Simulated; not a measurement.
Bulk crystal (WC) after relaxation:

```
CELL_PARAMETERS angstrom
2.89841 0.00000 0.00000
-1.44921 2.51010 0.00000
0.00000 0.00000 2.82761
ATOMIC_POSITIONS crystal
W 0.00000 0.00000 0.00000
C 0.66667 0.33333 0.50000
```

Miller indices refer to the conventional cell of P-6m2 (No. 187), a = 2.898 Å, b = 2.898 Å, c = 2.828 Å, α = 90.00°, β = 90.00°, γ = 120.00°.

The calculation used DFT PBEsol, scalar-relativistic, plane waves, PAW. Cutoff 420 eV, Gaussian smearing of 0.10 eV, no spin polarisation. A dipole correction acts along the normal.

The work function read from the bulk's Fermi level differs by 0.16 eV, so the slab's middle doesn't match the bulk reference (too thin, or relaxed to another structure or magnetic state).

A relaxed slab with low-index faces, about a nanometre thick, has these properties:

```json
{
 "Surface energy (mean of both faces)": "4.18 J/m²",
 "Work function": "4.74 eV"
}
```

Q: Which low-index plane was cut, and which atoms end it?

A: The (110) plane, with WC in the top plane and WC in the bottom one as cut, before relaxation. The planes from bottom to top: WC, WC, WC, WC, WC, WC, WC, WC.

Spin-orbit coupling is left out, which matters for the bands of heavy elements.

Wall time of the runs, where recorded: PBEsol cell relaxation (2 atoms), 13 s on one thread of AMD EPYC 9R45 (Zen 5); PBEsol single point (2 runs, 2 to 16 atoms), 8.4 to 92 s each on 2 threads of Arm Neoverse V1; PBEsol relaxation (16 atoms), 7.3 min on 2 threads of Arm Neoverse V1. This isn't a like-for-like benchmark. The hosts were shared with other jobs. The program was a development build.
